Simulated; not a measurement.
Computed with DFT PBE, scalar-relativistic, plane waves, PAW. Cutoff 420 eV, Γ-centred k meshes of 144 to 1728 points, fixed occupations in insulators, in metals Fermi–Dirac smearing of 0.15 eV (Gaussian, 0.2 eV, where magnetic), no spin polarisation. Some cells are trial structures made by swapping elements. Each crystal stands at its own equilibrium volume, in the symmetry named.

Task: Order these crystals by the static dielectric constant ε0 (a third of the trace), lowest first.
A. Si3N4 (P6_3/m, 14 atoms in the cell, 10.6 Å³/atom, Si next to 4 N)
B. GaO (R3m, 4 atoms in the cell, 15.2 Å³/atom, Ga next to 3 O)
C. SiO2 (P3_121, 9 atoms in the cell, 13.4 Å³/atom, Si next to 4 O)

Result: C (4.6), B (7.2), A (8.2).

Cost: 3 runs of about 52 core-minutes in all, on AMD EPYC 9R45 (Zen 5), Intel Xeon 6975P-C (Granite Rapids), Arm Neoverse V2 (shared hosts).